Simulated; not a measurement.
ZrO2:

```
CELL_PARAMETERS angstrom
5.14870 0.00000 0.00000
0.00000 5.20230 0.00000
-0.84776 0.00000 5.25516
ATOMIC_POSITIONS crystal
Zr 0.27620 0.46030 0.70900
Zr 0.72380 0.96030 0.79100
Zr 0.72380 0.53970 0.29100
Zr 0.27620 0.03970 0.20900
O 0.06940 0.16850 0.84630
O 0.93060 0.66850 0.65370
O 0.93060 0.83150 0.15370
O 0.06940 0.33150 0.34630
O 0.44900 0.74410 0.97920
O 0.55100 0.24410 0.52080
O 0.55100 0.25590 0.02080
O 0.44900 0.75590 0.47920
```

| Property | Result |
| --- | --- |
| Program | unnamed code |
| Task | relaxation of cell and atoms |
| Functional | BLYP |
| Potentials or basis | built-in PAW |
| Cutoff | 420 eV (not typed: the program's choice for these potentials) |
| k mesh | 5 × 5 × 5 |
| Occupations | fermi-dirac, width 0.05 eV |
| Spin | no spin polarisation |

At the start: volume 11.73 Å³/atom.

Task: How do energy, volume and symmetry change on relaxing?

Result: It ends after 10 steps and the volume is 12.38 Å³/atom (+5.5 %); space group P2_1/c (No. 14, to 0.05 Å).

Step by step:
| step | energy change (eV) | largest force (eV/Å) | volume (Å³) |
| --- | --- | --- | --- |
| 1 | 0.0000 | 0.1564 | 140.76 |
| 2 | -0.1793 | 0.1201 | 149.44 |
| 3 | -0.2028 | 0.1050 | 147.86 |
| 4 | -0.2034 | 0.1553 | 148.06 |
| 5 | -0.2093 | 0.0867 | 147.65 |
| 6 | -0.2118 | 0.0363 | 148.16 |
| 7 | -0.2124 | 0.0025 | 148.12 |
| 8 | -0.2605 | 0.0038 | 148.12 |
| 9 | -0.2592 | 0.0076 | 148.53 |
| 10 | -0.2615 | 0.0078 | 148.53 |

Final structure:
```
Zr O
1.0
     5.24441    0.00000   -0.02225
     0.00000    5.27182    0.00000
    -0.88623    0.00000    5.37601
Zr O
4 8
Direct
  0.27432 0.45697 0.71052
  0.72568 0.95697 0.78948
  0.72568 0.54303 0.28948
  0.27432 0.04303 0.21052
  0.06224 0.17997 0.85552
  0.93776 0.67997 0.64448
  0.93776 0.82003 0.14448
  0.06224 0.32003 0.35552
  0.45286 0.74395 0.97191
  0.54714 0.24395 0.52809
  0.54714 0.25605 0.02809
  0.45286 0.75605 0.47191
```

Caveat: the plane-wave basis is chosen anew once the cell has moved, so the energies of steps on either side of that aren't comparable; the pressure holds a Pulay correction of +0.8 GPa for the finite cutoff; the PAW data sets come from PBE, with cores solved anew for the run's functional, which leaves a small shift of forces and pressure.

Time and hardware: the BLYP cell relaxation behind this (12 atoms in its input) took 68 s (wall time) on 4 threads of Intel Xeon at 2.7 GHz, with a peak memory of 0.72 GiB. Command: `dft run input.yaml --threads 4 --pin off --max-ram 11264MiB --backend cpu --events-out ev --progress --plain --runs-dir out`. The host was shared, so the time is rough. The program was a development build.
